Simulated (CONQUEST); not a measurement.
# GaAs (P1) in CONQUEST: convergence with scf tolerance

Aim: find how far scf tolerance must go before the results for GaAs settle, at PBE. This setting moves, with any that are tied to it; all else stays.

All numbers are computed with CONQUEST 1.3; they aren't measurements. Logs are shortened: lines on timing, memory, paths and dates and some standing lists are left out, and cuts for length are marked.

## Step 1: The cell of the first run

The typed cell holds 4 atoms: a = 3.998 Å, b = 3.998 Å, c = 5.654 Å, α = 90.00°, β = 90.00°, γ = 90.00°.

The cell isn't the ideal one: atoms moved at random.

## Step 2: With scf tolerance 0.01

The input, Conquest_input:

```
IO.Title GaAs
IO.Coordinates coords.dat
IO.FractionalAtomicCoords T
IO.Iprint 2
IO.Iprint_init 1
General.NumberOfSpecies 2
General.PseudopotentialType hamann
AtomMove.TypeOfRun static
AtomMove.FullStress T
Grid.GridCutoff 120
DM.SolutionMethod diagon
Diag.MPMesh T
Diag.GammaCentred T
Diag.MPMeshX 5
Diag.MPMeshY 5
Diag.MPMeshZ 4
Diag.kT 0.00183747
minE.SCTolerance 0.01
SC.MaxIters 100
IO.AtomChargeOutput T
%block ChemicalSpeciesLabel
1 74.920 As
2 69.720 Ga
%endblock
```

The input, coords.dat:

```
    7.5546896704     0.0000000000     0.0000000000
    0.0000000000     7.5546896704     0.0000000000
    0.0000000000     0.0000000000    10.6839445908
4
  0.0035570000   0.4921410000   0.2582790000 1 T T T
  0.5035570000   0.9921410000   0.7582790000 1 T T T
  0.4993630000   0.5383380000   0.4901770000 2 T T T
  0.9993630000   0.0383380000   0.9901770000 2 T T T
```

Potentials or basis: PseudoDojo NC PBE, DZP, grid cutoff 120 Ha.

Started as:

```console
$ OMP_NUM_THREADS=1 Conquest
```

Standard output:

```text
Simulation cell dimensions:     7.5547 a0 x     7.5547 a0 x    10.6839 a0

      Atomic coordinates (a0)
         Atom         X         Y         Z  Species
            1    0.0269    3.7180    2.7594        1
            2    3.8042    7.4953    8.1014        1
            3    3.7725    4.0670    5.2370        2
            4    7.5499    0.2896   10.5790        2

         Monkhorst-Pack mesh:   5 x   5 x   4 gamma-centred
        This calculation includes non-local pseudopotentials,
         with a maximum core radius of      8.05697590

    Job title: GaAs
    Job to be run: static calculation

[... 5 lines left out ...]
      Using Fermi-Dirac smearing

    Integration grid size:     40 x   40 x   60

    Integration grid spacing:  0.189 a0 x 0.189 a0 x 0.178 a0

    Number of species:  2
    --------------------------------------------------------
    |   #  mass (au)  Charge (e)  SF Rad (a0)  NSF  Label  |
    --------------------------------------------------------
    |   1     74.920      15.000        7.177   18  As     |
    |   2     69.720      13.000        8.310   18  Ga     |
    --------------------------------------------------------
          SCF tolerance:                 0.01000000
          SCF iterations:               100

    The functional used will be GGA PBE96

           radial cut-off to be used is taken to be max PAO cut-off radius for this species:    6.962356

           greatest ang. mom. for making density from PAOs:  2

           radial cut-off to be used is taken to be max PAO cut-off radius for this species:    8.056976

           greatest ang. mom. for making density from PAOs:  2
    Minimum blocs/proc is     1500. Maximum blocs/proc is     1500
    set_atom_dens: In set_atomic_density, electrons :      56.000000000000
 matrix_size & matrix_size_padH =           72          72

    Screened ion int: energy:    -285.308745731276 Ha

    new_SC_potl: Starting.  Tolerance:  0.10000E-01

    PulayMixSC: Starting Pulay mixing, A_up =  0.500 A_dn =  0.500
    PulayMixSC: Spin non-polarised calculation.
          Harris-Foulkes Energy            :      -365.088896120809068 Ha
          GroundState Energy (E-(1/2)TS)   :      -365.088901843916290 Ha
          Free Energy (E-TS)               :      -365.088907567023512 Ha
          DFT Total Energy                 :      -365.055994679923003 Ha
          Total number of electrons        :        56.000000000000107
    PulayMixSC: Pulay iteration     1 residual:              0.17679E-02
    PulayMixSC: reached SCF residual of  0.17679E-02 after      1 iterations
      | Number of electrons      =        56.000000
      |* band energy as 2Tr[K.H] =       -49.494871309038771 Ha
      |  screened ion-ion energy =      -285.308745731275735 Ha
      |  Ha correction           =        -0.050947563676784 Ha
      |  XC correction           =       -30.285279080494576 Ha
      | GS Energy as E-(1/2)TS   =      -365.088901843916290 Ha
      | Free Energy as E-TS      =      -365.088907567023512 Ha
      |* Harris-Foulkes energy   =      -365.088896120809068 Ha
      |* DFT total energy        =      -365.055994679923003 Ha
      |  estimated accuracy      =        -0.032901440886064 Ha

    force: Forces on atoms (Ha/a0)
    force:  Atom   X              Y              Z
    force:     1  -0.0020637055   0.0021691887   0.0029642141
    force:     2  -0.0020637055   0.0021691887   0.0029642141
    force:     3   0.0069953536  -0.0422116103   0.0164979112
    force:     4   0.0069953536  -0.0422116103   0.0164979112

    force: Maximum force :        0.04221161(Ha/a0) on atom         4 in y direction
    force: Force Residual:        0.03256292 Ha/a0
    force: Total stress:         -6.55206014    -0.21850884    -0.81704535 GPa
                            -0.21850884    -1.87280637    -5.34082609
                            -0.81704535    -5.34082609    -3.45360453
    force: Average pressure:      3.95949035 GPa

    force: Finished force
    get_E_and_F: Change in energy during last step of electronic optimisation: -0.36509E+03

    BIBLIOGRAPHY: Please consider citing the following references in the conquest.bib file

    CONQUEST:         Bowler2002pt, Miyazaki2004, Nakata2020
    Basis:            Bowler2019
    DM:               Bowler:2006xr
    Pseudopotentials: Hamann2013, Bowler2019
    XC functional:    Perdew1996
```

It took 30 s on 1 thread of Intel Xeon at 2.60GHz (Ice Lake), shared host; peak memory 0.89 GiB.

What came out:

* Free energy: -9934.5753 eV
* Band gap on the k mesh: 0.33 eV
* Mulliken charges: As -0.78; Ga +0.78 e

## Step 3: With scf tolerance 0.001

Conquest_input, as its differences from that of step 2:

```diff
@@ -17,3 +17,3 @@
 Diag.kT 0.00183747
-minE.SCTolerance 0.01
+minE.SCTolerance 0.001
 SC.MaxIters 100
```

coords.dat is that of step 2.

Potentials or basis: PseudoDojo NC PBE, DZP, grid cutoff 120 Ha.

Started as:

```console
$ OMP_NUM_THREADS=1 Conquest
```

Wall time 35 s (1 thread of Intel Xeon at 2.60GHz (Ice Lake), shared host); peak memory 0.89 GiB.

Results:

- Free energy: -9934.1196 eV
- Pressure: 3.4 GPa
- Band gap on the k mesh: 0.10 eV
- Mulliken charges: As -0.51; Ga +0.51 e

## Step 4: With scf tolerance 0.0001

Conquest_input, as its differences from that of step 3:

```diff
@@ -17,3 +17,3 @@
 Diag.kT 0.00183747
-minE.SCTolerance 0.001
+minE.SCTolerance 0.0001
 SC.MaxIters 100
```

coords.dat is that of step 3.

Started as:

```console
$ OMP_NUM_THREADS=1 Conquest
```

Wall time 42 s (1 thread of Intel Xeon at 2.60GHz (Ice Lake), shared host); peak memory 0.89 GiB.

Results (log left out):

```
Free energy            : -9934.0976 eV
Pressure               : 5.2 GPa
Largest force          : 1.515 eV/Å
Band gap on the k mesh : 0.07 eV
Mulliken charges       : As -0.55; Ga +0.55 e
```

## Step 5: With scf tolerance 1e-05

Conquest_input, as its differences from that of step 4:

```diff
@@ -17,3 +17,3 @@
 Diag.kT 0.00183747
-minE.SCTolerance 0.0001
+minE.SCTolerance 1e-05
 SC.MaxIters 100
```

coords.dat is that of step 4.

Started as:

```console
$ OMP_NUM_THREADS=1 Conquest
```

Wall time 47 s (1 thread of Intel Xeon at 2.60GHz (Ice Lake), shared host); peak memory 0.89 GiB.

The run converged. Its results:

```
Free energy            : -9934.0975 eV
Pressure               : 5.1 GPa
Largest force          : 1.449 eV/Å
Band gap on the k mesh : 0.07 eV
Mulliken charges       : As -0.55; Ga +0.55 e
```

## Step 6: With scf tolerance 1e-06

Conquest_input, as its differences from that of step 5:

```diff
@@ -17,3 +17,3 @@
 Diag.kT 0.00183747
-minE.SCTolerance 1e-05
+minE.SCTolerance 1e-06
 SC.MaxIters 100
```

coords.dat is that of step 5.

Potentials or basis: PseudoDojo NC PBE, DZP, grid cutoff 120 Ha.

Started as:

```console
$ OMP_NUM_THREADS=1 Conquest
```

Wall time 52 s (1 thread of Intel Xeon at 2.60GHz (Ice Lake), shared host); peak memory 0.89 GiB.

It converged, with:

```yaml
Free_energy: -9934.0975 eV
Pressure: 5.2 GPa
Largest_force: 1.460 eV/Å
Band_gap_on_the_k_mesh: 0.07 eV
Mulliken_charges: As -0.55; Ga +0.55 e
```

## Step 7: With scf tolerance 1e-07

Conquest_input, as its differences from that of step 6:

```diff
@@ -17,3 +17,3 @@
 Diag.kT 0.00183747
-minE.SCTolerance 1e-06
+minE.SCTolerance 1e-07
 SC.MaxIters 100
```

coords.dat is that of step 6.

Started as:

```console
$ OMP_NUM_THREADS=1 Conquest
```

Run time: 56 s. Hardware: 1 thread of Intel Xeon at 2.60GHz (Ice Lake), shared host; peak memory 0.89 GiB.

The run converged. Its results:

| Property | Result |
| --- | --- |
| Free energy | -9934.0976 eV |
| Pressure | 5.2 GPa |
| Largest force | 1.459 eV/Å |
| Band gap on the k mesh | 0.07 eV |
| Mulliken charges | As -0.55; Ga +0.55 e |

## Step 8: With scf tolerance 1e-08

Conquest_input, as its differences from that of step 7:

```diff
@@ -17,3 +17,3 @@
 Diag.kT 0.00183747
-minE.SCTolerance 1e-07
+minE.SCTolerance 1e-08
 SC.MaxIters 100
```

coords.dat is that of step 7.

Started as:

```console
$ OMP_NUM_THREADS=1 Conquest
```

It took 64 s on 1 thread of Intel Xeon at 2.60GHz (Ice Lake), shared host; peak memory 0.89 GiB.

Results (log left out):

```yaml
Free_energy: -9934.0976 eV
Pressure: 5.2 GPa
Largest_force: 1.458 eV/Å
Band_gap_on_the_k_mesh: 0.07 eV
Mulliken_charges: As -0.55; Ga +0.55 e
```

## Step 9: With scf tolerance 1e-09

Conquest_input, as its differences from that of step 8:

```diff
@@ -17,3 +17,3 @@
 Diag.kT 0.00183747
-minE.SCTolerance 1e-08
+minE.SCTolerance 1e-09
 SC.MaxIters 100
```

coords.dat is that of step 8.

Potentials or basis: PseudoDojo NC PBE, DZP, grid cutoff 120 Ha.

Started as:

```console
$ OMP_NUM_THREADS=1 Conquest
```

Run time: 73 s. Hardware: 1 thread of Intel Xeon at 2.60GHz (Ice Lake), shared host; peak memory 0.89 GiB.

The run converged. Its results:

```
Free energy            : -9934.0976 eV
Pressure               : 5.2 GPa
Largest force          : 1.458 eV/Å
Band gap on the k mesh : 0.07 eV
Mulliken charges       : As -0.55; Ga +0.55 e
```

## Step 10: The series at a glance

```csv
scf tolerance,"energy less the tightest run, at zero smearing (meV/atom)",pressure (GPa),gap on the mesh (eV),SCF cycles,CPU time (s),peak memory (GiB)
0.01,-119.56,-,0.330,1,30,0.89
0.001,-5.53,3.37,0.096,2,35,0.89
0.0001,0.00,5.19,0.072,4,42,0.89
1e-05,0.00,5.14,0.070,5,47,0.89
1e-06,0.00,5.20,0.070,6,52,0.89
1e-07,0.00,5.21,0.070,7,56,0.89
1e-08,0.00,5.21,0.070,9,64,0.89
1e-09,0.00,5.21,0.070,11,73,0.89
```

Against the tightest run, the energy stays within 1 meV/atom from 0.0001 on; the pressure stays within 0.1 GPa from 0.0001 on; the gap on the mesh stays within 0.01 eV from 0.0001 on. The tightest run that finished is the yardstick and may itself not be fully converged.

Caveats: an odd mesh through Γ misses points on the zone boundary, where band edges often lie; the basis of atomic orbitals isn't converged, which shifts pressures, moduli and gaps.
